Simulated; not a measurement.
# TiAu: do energies and stresses tell the same story?

Method: DFT PBE, scalar-relativistic, plane waves, PAW.

Cutoff 420 eV; k points 14×14×14 on the computed 2-atom cell (Γ-centred); Gaussian smearing, width 0.10 eV; no spin polarisation.

Relaxed cell: Pm-3m, a = 3.264 Å, b = 3.264 Å, c = 3.264 Å, α = 90.00°, β = 90.00°, γ = 90.00°, 2 atoms in the primitive cell. Whether it is the stable form of this composition wasn't checked.

Energies at zero smearing and pressures from the stress tensor, at volumes with shape and atoms relaxed:
| V (Å³/atom) | E − E(first) (meV/atom) | P (GPa) |
| --- | --- | --- |
| 15.295 | 0.00 | 24.39 |
| 15.817 | -66.29 | 16.63 |
| 16.338 | -109.34 | 10.10 |
| 16.859 | -132.80 | 4.60 |
| 17.381 | -139.80 | -0.03 |
| 17.902 | -132.95 | -3.92 |
| 18.424 | -114.48 | -7.18 |
| 19.119 | -74.99 | -10.72 |

**Question.** Check P = −dE/dV between neighbouring volumes, and get the bulk modulus from the pressures alone.

**Answer.** With 1 eV/Å³ = 160.2 GPa:
```
middle V (Å³/atom)  −ΔE/ΔV (GPa) mean P (GPa)
            15.556        20.370        20.513
            16.077        13.226        13.366
            16.599         7.211         7.348
            17.120         2.150         2.282
            17.642        -2.105        -1.978
            18.163        -5.677        -5.554
            18.771        -9.100        -8.951
```

The two differ by 0.15 GPa at most. The mean of two end pressures misses the average over a step by about ΔV² P″/12, up to 0.11 GPa here; with that taken off 0.08 GPa remains. The stress is the derivative of the free energy, not of the energy at zero smearing, and with free energies 0.00 GPa remains. Around V = 17.381 Å³/atom, the two neighbours give B = −V ΔP/ΔV = 17.381 × 8.52 / 1.043 = 142.0 GPa, against B0 = 141.7 GPa from the Birch–Murnaghan fit of the energies.

Spin–orbit coupling is left out, which can shift energies with elements as heavy as these. Spin polarisation was left out, and a magnetic state may lie lower.

Wall time of the runs with 2 atoms in the input, where recorded: PBE cell relaxation, 4.1 s on 2 threads of AMD EPYC 9R45 (Zen 5); PBE single point (8 runs), 3.6 to 27 s each on one thread (processor not recorded). Each time covers all that its run computed. Some hosts were shared with other jobs. The program was a development build.
